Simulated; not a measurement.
Runs of the program on MnI2. The structure is trigonal, space group P-3m1 (No. 164). The conventional cell has a = 4.160 Å, b = 4.160 Å, c = 6.820 Å, α = 90.00°, β = 90.00°, γ = 120.00°. I (site symmetry 3m) is surrounded by 3 Mn at 2.95 Å. Mn (site symmetry -3m) is surrounded by 6 I at 2.95 Å.

| task | level | spin | U | cell | hubbard projectors | double counting | gap on the mesh (eV) | pressure (GPa) | moment (μB) | relaxed volume (Å³/atom) | largest force (eV/Å) |
| --- | --- | --- | --- | --- | --- | --- | --- | --- | --- | --- | --- |
| relaxation of cell and atoms | PBEsol | collinear, ferromagnetic start | - | relaxed | - | - | 0.85 | 0.0 | 5.00 | 32.85 | - |
| single point | PBEsol | off | - | as given | - | - | none | -9.6 | - | - | 1.85 |
| single point | PBEsol | collinear, random start | - | as given | - | - | 1.12 | -2.5 | 5.00 | - | 0.53 |
| relaxation of cell and atoms | PBEsol+U | collinear, ferromagnetic start | Mn d U = 5 eV | relaxed | ortho-atomic (the default) | fll (the default) | 2.90 | 0.0 | 5.00 | (c) | - |
| relaxation of cell and atoms | PBEsol+U | collinear, ferromagnetic start | Mn d U = 1 eV | relaxed | ortho-atomic (the default) | fll (the default) | 1.37 | 0.0 | 5.00 | (d) | - |
| relaxation of cell and atoms | PBEsol+U | collinear, ferromagnetic start | Mn d U = 4 eV | relaxed | ortho-atomic (the default) | fll (the default) | 2.66 | 0.0 | 5.00 | 34.29 | - |
| relaxation of cell and atoms | PBEsol+U | collinear, ferromagnetic start | Mn d U = 2 eV | relaxed | ortho-atomic (the default) | fll (the default) | 1.84 | 0.0 | 5.00 | (b) | - |
| single point | PBEsol | collinear, ferromagnetic start | - | as given | - | - | 1.12 | -2.5 | 5.00 | - | 0.53 |
| relaxation of cell and atoms | PBEsol+U | collinear, ferromagnetic start | Mn d U = 8 eV | relaxed | ortho-atomic (the default) | fll (the default) | 2.89 | 0.0 | 5.00 | 35.41 | - |
| relaxation of cell and atoms | PBEsol+U | collinear, ferromagnetic start | Mn d U = 6 eV | relaxed | ortho-atomic (the default) | fll (the default) | 2.90 | 0.0 | 5.00 | 34.93 | - |
| relaxation of cell and atoms | PBEsol+U | collinear, ferromagnetic start | Mn d U = 3 eV | relaxed | ortho-atomic (the default) | fll (the default) | (a) | 0.0 | 5.00 | 34.01 | - |

Alike in all rows: potentials or basis built-in PAW; k mesh 7 × 7 × 4; cutoff (eV) 420; smearing fermi-dirac 0.05 eV.

Task: Fill in the values left out.

Result: (a) 2.27; (b) 33.67; (c) 34.63; (d) 33.31.

Caveats: this functional lacks dispersion, which binds the layers, so the pressure and a relaxed spacing across them are unreliable; the PAW data sets come from PBE, with cores solved anew for the run's functional, which leaves a small shift of forces and pressure; odd divisions of the mesh miss points on the zone boundary, where band edges often lie, so the gap on the mesh can be too wide (some runs); spin-orbit coupling is left out, which moves the levels of the heavy elements (some runs); the plane-wave basis is chosen anew once the cell has moved, so the energies of steps on either side of that aren't comparable (some runs); the magnetic or orbital state may not be the lowest (some runs); the cell's inner coordinates are idealised or old, which leaves forces on the atoms (some runs).

A k mesh can miss the band edges, and the runs leave out spin-orbit coupling on I.

A gap of «none» marks a metal or a gap under the smearing width.

Wall times with 3 atoms in the input: PBEsol single point (3 runs), 3.1 to 8.1 s each on 2 threads of Arm Neoverse V2; PBEsol cell relaxation, 1.7 min on 2 threads of Intel Xeon at 2.5 GHz (Skylake/Cascade Lake); PBEsol+U cell relaxation (7 runs), 96 s to 1.8 min each on 2 threads of Intel Xeon at 2.5 GHz (Skylake/Cascade Lake). Launch command: `dft run input.yaml --threads 2 --pin off --max-ram 5632MiB --backend cpu --events-out ev --progress --plain --runs-dir out`. Each time covers all that its run computed. The hosts were shared with other jobs. The program was a development build.
